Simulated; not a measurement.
The system is ZrB.

```xyz
2
Lattice="0.0000 2.3250 2.3250 2.3250 0.0000 2.3250 2.3250 2.3250 0.0000" Properties=species:S:1:pos:R:3 pbc="T T T"
Zr    0.0000    0.0000    0.0000
B     2.3250    2.3250    2.3250
```

```yaml
Program: an electronic-structure code
Task: relaxation of cell and atoms
Functional: revPBE
Potentials_or_basis: built-in PAW
Cutoff: "420 eV (not typed: the program's choice for these potentials)"
k_mesh: 10 × 10 × 10
Occupations: fermi-dirac, width 0.05 eV
Spin: no spin polarisation
```

At the start: volume 12.57 Å³/atom.

**Question.** How do energy, volume and symmetry change on relaxing?

**Answer.** It ends after 7 steps and the volume is 14.93 Å³/atom (+18.8 %); space group Fm-3m (No. 225, to 0.05 Å).

The path:
| step | energy change (eV) | largest force (eV/Å) | volume (Å³) |
| --- | --- | --- | --- |
| 1 | 0.0000 | 0.0000 | 25.14 |
| 2 | -0.4574 | 0.0000 | 28.99 |
| 3 | -0.4683 | 0.0000 | 29.65 |
| 4 | -0.4687 | 0.0000 | 29.82 |
| 5 | -0.4733 | 0.0000 | 29.82 |
| 6 | -0.4733 | 0.0000 | 29.85 |
| 7 | -0.4733 | 0.0000 | 29.85 |

Final structure:
```xyz
2
Lattice="0.0000 2.4621 2.4621 2.4621 0.0000 2.4621 2.4621 2.4621 0.0000" Properties=species:S:1:pos:R:3 pbc="T T T"
Zr    0.0000    0.0000    0.0000
B     2.4621    2.4621    2.4621
```

Caveat: the volume moved by over 15 %; the plane-wave basis is chosen anew once the cell has moved, so the energies of steps on either side of that aren't comparable; the volume moved by +19 % from the deposited cell, more than functionals usually miss; the PAW data sets come from PBE, with cores solved anew for the run's functional, which leaves a small shift of forces and pressure.

The revPBE cell relaxation behind this (2 atoms in its input) took 3.8 s (wall time) on 2 threads of Arm Neoverse V2, with a peak memory of 0.3 GiB. Launch command: `dft run input.yaml --threads 2 --pin off --max-ram 5632MiB --backend cpu --events-out ev --progress --plain --runs-dir out`. The host was shared, and the program was a development build.
